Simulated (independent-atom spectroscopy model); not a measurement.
# Microprobe k-ratios of CsAlMo₂O₈

Material: CsAlMo₂O₈, density 3.715 g/cm³ (from a cell in the Crystallography Open Database). k-ratios are calculated against notional pure-element standards by Monte Carlo with 8000 tracks; absorption is included, secondary fluorescence is not, and H to Be give no line. Absorption of lines under 1 keV comes from tables that are poor there, so their k-ratios are uncertain by tens of per cent; lines near an edge of the matrix are ill-defined too.

Beam 15 keV at normal incidence, take-off angle 40°.

| line | mass share (%) | k-ratio | k / mass fraction | escaping fraction | mean depth (nm) |
| --- | --- | --- | --- | --- | --- |
| Cs Lα | 27.7 | 0.225 | 0.81 | 0.90 | 400 |
| Al Kα | 5.6 | 0.0380 | 0.68 | 0.56 | 480 |
| Mo Lα | 40.0 | 0.341 | 0.85 | 0.79 | 450 |
| O Kα | 26.7 | 0.0677 | 0.25 | 0.14 | 510 |

Run: 0.60 s of CPU time on 1 thread of Intel(R) Xeon(R) Processor @ 2.60GHz (shared host), peak memory 0.87 GiB. The time includes the standards where they had not yet been cached.
